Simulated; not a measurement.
The system is Fe2O3.

```
Fe O
1.0
     4.36155   -2.51777    0.00000
     4.36155    2.51777    0.00000
    -2.90627    0.00000    4.58386
Fe O
4 6
Direct
  0.85527 0.35527 0.06581
  0.64473 0.14473 0.43419
  0.14473 0.64473 0.93419
  0.35527 0.85527 0.56581
  0.75700 0.94500 0.75200
  0.05500 0.24300 0.74800
  0.24300 0.05500 0.24800
  0.94500 0.75700 0.25200
  0.44100 0.55900 0.75000
  0.55900 0.44100 0.25000
```

* Program: an electronic-structure code
* Task: relaxation of cell and atoms
* Functional: PBEsol
* Dispersion: D3(BJ)
* Potentials or basis: built-in PAW
* Cutoff: 420 eV (not typed: the program's choice for these potentials)
* k mesh: 7 × 7 × 6
* Occupations: fermi-dirac, width 0.05 eV
* Spin: collinear spin, ferromagnetic start
* Starting moments: [3.0, 3.0, 3.0, 3.0, 0.0, 0.0, 0.0, 0.0, 0.0, 0.0] μB

At the start: volume 10.07 Å³/atom.

**Question.** Where does the relaxation end?

**Answer.** It ends after 16 steps and the volume is 8.31 Å³/atom (-17.4 %); space group C2/c (No. 15, to 0.05 Å); moment 4.00 μB per cell.

The path:
```
step  energy change (eV)  largest force (eV/Å)  volume (Å³)
   1              0.0000                0.9582       100.67
   2             -0.6516                0.9810        96.59
   3             -1.3256                0.5682        92.60
   4             -1.9825                0.5738        87.64
   5             -2.2321                0.1490        82.11
   6             -2.2435                0.1511        83.35
   7             -2.2453                0.0728        83.35
   8             -2.2460                0.0057        83.34
   9             -2.2460                0.0052        83.35
  10             -2.2458                0.0274        83.40
  11             -2.2464                0.0135        83.31
  12             -2.2464                0.0030        83.33
  13             -2.2042                0.0022        83.33
  14             -2.2060                0.0023        83.13
  15             -2.2061                0.0037        83.12
  16             -2.2048                0.0037        83.12
```

Final structure:
```cif
data_structure
_symmetry_space_group_name_H-M 'P 1'
_symmetry_Int_Tables_number 1
_cell_length_a 4.6936
_cell_length_b 4.6936
_cell_length_c 5.1711
_cell_angle_alpha 117.455
_cell_angle_beta 117.455
_cell_angle_gamma 59.430
_cell_volume 83.12
loop_
_atom_site_label
_atom_site_type_symbol
_atom_site_fract_x
_atom_site_fract_y
_atom_site_fract_z
_atom_site_occupancy
Fe1 Fe 0.84365 0.34363 0.03579 1
Fe2 Fe 0.65637 0.15635 0.46421 1
Fe3 Fe 0.15635 0.65637 0.96421 1
Fe4 Fe 0.34363 0.84365 0.53579 1
O1 O 0.74881 0.93489 0.74597 1
O2 O 0.06511 0.25119 0.75403 1
O3 O 0.25119 0.06511 0.25403 1
O4 O 0.93489 0.74881 0.24597 1
O5 O 0.43422 0.56578 0.75000 1
O6 O 0.56578 0.43422 0.25000 1
```

Caveat: the volume moved by over 15 %; the plane-wave basis is chosen anew once the cell has moved, so the energies of steps on either side of that aren't comparable; the pressure holds a Pulay correction of +1.1 GPa for the finite cutoff; only a ferromagnetic start was run, and an antiferromagnetic order may lie lower in energy; pairwise dispersion overbinds metals, which lowers pressure and volume; the PAW data sets come from PBE, with cores solved anew for the run's functional, which leaves a small shift of forces and pressure.

Timing: the PBEsol+D3(BJ) cell relaxation behind this (10 atoms in its input) needed 8.3 min of wall time on 4 threads of Arm Neoverse V2, with a peak memory of 1.1 GiB. Command: `dft run input.yaml --threads 4 --pin off --max-ram 11264MiB --backend cpu --events-out ev --progress --plain --runs-dir out`. The host was shared with other jobs. The program was a development build.
